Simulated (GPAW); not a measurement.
A run of GPAW 26.7.0 is set up as follows.

File run.py:

```python
from ase.dft.bandgap import bandgap
from ase.io import read, write
from ase.units import GPa
from gpaw import GPAW, PW

atoms = read('NbRh.xyz')

calc = GPAW(mode=PW(450),
            xc='PBE',
            kpts={'size': (8, 8, 6), 'gamma': True},
            occupations={'name': 'fermi-dirac', 'width': 0.05},
            nbands=27,
            maxiter=120,
            txt='gpaw.txt')
atoms.calc = calc
energy = atoms.get_potential_energy()
forces = atoms.get_forces()
stress = atoms.get_stress()
calc.write('gs.gpw')
write('result.traj', atoms)
print(f'Energy: {energy:.6f} eV')
print('Forces (eV/A):')
print(forces.round(4))
print('Stress (GPa):', (stress / GPa).round(3))
print('Fermi level:', round(calc.get_fermi_level(), 4), 'eV')
print(f'Gap: {bandgap(calc)[0]:.4f} eV, direct: {bandgap(calc, direct=True)[0]:.4f} eV')
```

NbRh.xyz

```xyz
2
Lattice="2.8420000000 0.0000000000 0.0000000000 0.0000000000 2.8420000000 0.0000000000 0.0000000000 0.0000000000 3.8090000000" Properties=species:S:1:pos:R:3 pbc="T T T"
Rh     1.4210000000      1.4210000000      1.9045000000
Nb     0.0000000000      0.0000000000      0.0000000000
```

Potentials or basis: GPAW PAW data sets (gpaw-data 1.2.1), pw.

Launch:

```sh
$ OMP_NUM_THREADS=1 python run.py
```

(1) What does it give for the band gap on the k mesh?

(2) What does it give for the pressure?

Answers

(1) none (metal or under the smearing width).

(2) 6.9 GPa.

Caveat: the cutoff is short for stress and forces, so pressures can be off by a GPa or more.

Run time: the PBE single point behind this (2 atoms in its input) needed 11 s of wall time on one thread of Intel Xeon 6975P-C (Granite Rapids). The host was shared with other jobs.
